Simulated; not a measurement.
MnNi3:

```
CELL_PARAMETERS angstrom
3.59300 0.00000 0.00000
0.00000 3.59300 0.00000
0.00000 0.00000 3.59300
ATOMIC_POSITIONS crystal
Ni 0.50000 0.50000 0.00000
Ni 0.50000 0.00000 0.50000
Ni 0.00000 0.50000 0.50000
Mn 0.00000 0.00000 0.00000
```

| Quantity | Value |
| --- | --- |
| Program | unnamed code |
| Task | single point |
| Functional | PBEsol |
| Potentials or basis | all-electron LAPW, scalar-relativistic |
| Cutoff | 296 eV (chosen from the basis error) |
| Basis error allowed | 0.001 eV/atom |
| k mesh | 7 × 7 × 7 |
| Occupations | fermi-dirac, width 0.05 eV |
| Spin | collinear spin, ferromagnetic start |
| Starting moments | [1.0, 1.0, 1.0, 4.0] μB |

On this cell: pressure -13.0 GPa; largest force zero by symmetry; net moment 4.82 μB per cell; site moments Ni +0.54; Mn +3.25 μB; band gap on the k mesh none (metal or under the smearing width).

The same run follows on a disturbed copy (atoms moved at random, drawn with an rms of 0.05 Å):

```xyz
4
Lattice="3.5930 0.0000 0.0000 0.0000 3.5930 0.0000 0.0000 0.0000 3.5930" Properties=species:S:1:pos:R:3 pbc="T T T"
Ni    1.8055    1.7985    0.0116
Ni    1.7945    0.0408    1.7695
Ni   -0.0387    1.7986    1.7828
Mn   -0.0044    0.0045    0.0123
```

**Question.** What does the disturbed cell give?

**Answer.** The energy (extrapolated to zero smearing) moves by +5.2 meV/atom; pressure -12.7 GPa; largest force 0.433 eV/Å; net moment 4.82 μB per cell; site moments Ni +0.54; Mn +3.24 μB; band gap on the k mesh none (metal or under the smearing width).

Forces in eV/Å, atoms in the order of the input:
```
Ni  -0.225  0.148 -0.229
Ni  -0.130 -0.297  0.287
Ni   0.319  0.147  0.170
Mn   0.036  0.002 -0.228
```

Stress tensor (GPa, compression positive):
```
-12.74   0.11   0.10
  0.11 -12.75  -0.12
  0.10  -0.12 -12.74
```

Run times: of two timed runs behind this (PBEsol single point; inputs of 4 atoms), the shorter took 16 s of wall time and the longer 4 min, on 4 threads of Arm Neoverse V1. Launch command: `dft run input.yaml --threads 4 --pin off --max-ram 12288MiB --backend cpu --events-out ev --progress --plain --runs-dir out`. The hosts were shared, and the program was a development build.
